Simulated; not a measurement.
# BaSi under changes of volume

One of the cells (30.972 Å³/atom); the others are scaled copies at fixed shape and fractional positions:

```
Ba Si
1.0
     2.51400   -5.96450    0.00000
     2.51400    5.96450    0.00000
     0.00000    0.00000    4.13100
Ba Si
2 2
Direct
  0.14000 0.86000 0.25000
  0.86000 0.14000 0.75000
  0.43800 0.56200 0.25000
  0.56200 0.43800 0.75000
```

```yaml
Program: an electronic-structure code
Functional: PBE
Potentials_or_basis: built-in PAW
Cutoff: "420 eV (not typed: the program's choice for these potentials)"
k_mesh: 6 × 6 × 7
Occupations: fermi-dirac, width 0.05 eV
Spin: no spin polarisation
```

```tsv
volume (Å³/atom)	energy over the lowest point (meV/atom)	pressure (GPa)	largest force (eV/Å)
29.113	21.87	3.3	0.387
29.733	?	?	?
30.352	4.08	1.4	0.425
30.972	0.49	0.5	0.441
31.591	0.00	-0.2	0.455
32.211	2.33	-0.9	0.468
32.830	7.21	-1.6	0.480
```

Q: What does the run at 29.733 Å³/atom give?

A: Energy over the lowest point 11.09 meV/atom; pressure 2.3 GPa; largest force 0.407 eV/Å.

Worked out: A Birch-Murnaghan fit of order 3 (a polynomial in V^(-2/3)) to the other rows has its minimum at 31.38 Å³/atom with B0 = V·E''(V) = 38 GPa and B' = 3.9 at fixed shape and positions, which overstates the stiffness. It gives 11.08 meV/atom at 29.733 Å³/atom, against the run's 11.09, and -dE/dV = 2.3 GPa, against 2.3.

Energies are extrapolated to zero smearing.

Time and hardware: 7 timed runs behind this (PBE single point; inputs of 4 atoms) needed 3.1 to 4.3 s of wall time each (median 3.5 s), on 2 threads of Arm Neoverse V2. Launch command: `dft run input.yaml --threads 2 --pin off --max-ram 5120MiB --backend cpu --events-out ev --progress --plain --runs-dir out`. The hosts were shared, so the times are rough. The program was a development build.
